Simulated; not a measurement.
## Notes on a calculation: LaI

**What was measured.** A cell as deposited of hexagonal LaI (space group P6_3/mmc), temperature not stated, from the Crystallography Open Database (2006), has a, c = 3.929, 9.712 Å and 32.46 Å³/atom.

The computed numbers are results of PBE, scalar-relativistic (no spin polarisation) in a plane-wave PAW code at 420 eV, Γ-centred 10×10×4 mesh, 0.05 eV Gaussian smearing; PAW files: the program's generated set soft_2.

The chain of runs began from a cell as deposited in COD, expanded in volume.

The first cell, 1 % over the database's volume:

```xyz
4
Lattice="3.9423 0.0000 0.0000 -1.9711 3.4141 0.0000 0.0000 0.0000 9.7443" Properties=species:S:1:pos:R:3 pbc="T T T"
La    0.0000    0.0000    0.0000
La    0.0000    0.0000    4.8721
I     0.0000    2.2761    2.4361
I     1.9711    1.1380    7.3082
```

The runs in order:

| run | level | k-mesh | kind | V (Å³/atom) | P (GPa) | E − E(final) (meV/atom) | gap on the mesh (eV) |
| --- | --- | --- | --- | --- | --- | --- | --- |
| 1 | PBE | 10×10×4 | cell and atoms relaxed | 33.27 | 0.0 | 0.0 | metal |

Cell and atoms are those of this level's equilibrium.

The final structure (symmetry read at 0.01 Å). The structure is hexagonal, space group P6_3/mmc (No. 194). The conventional cell has a = 3.977 Å, b = 3.977 Å, c = 9.713 Å, α = 90.00°, β = 90.00°, γ = 120.00°. Around La (site symmetry -3m) lie 6 I at 3.34 Å. Around I (site symmetry -6m2) lie 6 La at 3.34 Å. (Neighbours are counted to 15 % beyond the shortest distance.)

```csv
atom,site,symmetry,x,y,z
La,2a,-3m.,0.0000,0.0000,0.0000
I,2c,-6m2,0.3333,0.6667,0.2500
```

At the final geometry the gap, band path included, is zero (metallic). The equation of state gives B0 = 43 GPa and B0′ = 5.0. Against the elements' standard states, run alike and uncorrected, the formation energy is -1.08 eV/atom. The runs in the table took roughly 1 core-minutes.

**Reading the result.**

A formal count (La³⁺, I⁻) leaves 2 electrons a formula unit beyond the anions' closed shells. They go into the bands above the anion p states, which fits the metal found.

**Against experiment.** PBE gives 3.977, 9.713 Å and 33.27 Å³/atom, +2.5 % in volume (+0.8 % in length) from the database's cell. The axes miss by +1.2 %, +0.0 %. PBE usually overestimates volumes by a few per cent. The static lattice also lacks zero-point motion and thermal expansion, roughly 0.9 to 2.2 % in volume at 300 K (room temperature assumed) by Grüneisen's rule, γ·3k_BT/(B0·V0) with γ of 1 to 2.5, so its own overestimate is larger than the figure.

No spin–orbit coupling, a notable omission for heavy elements.

Hardware for the timed runs behind this: 2 threads of Arm Neoverse V2. The hosts were shared with other jobs. The program was a development build.
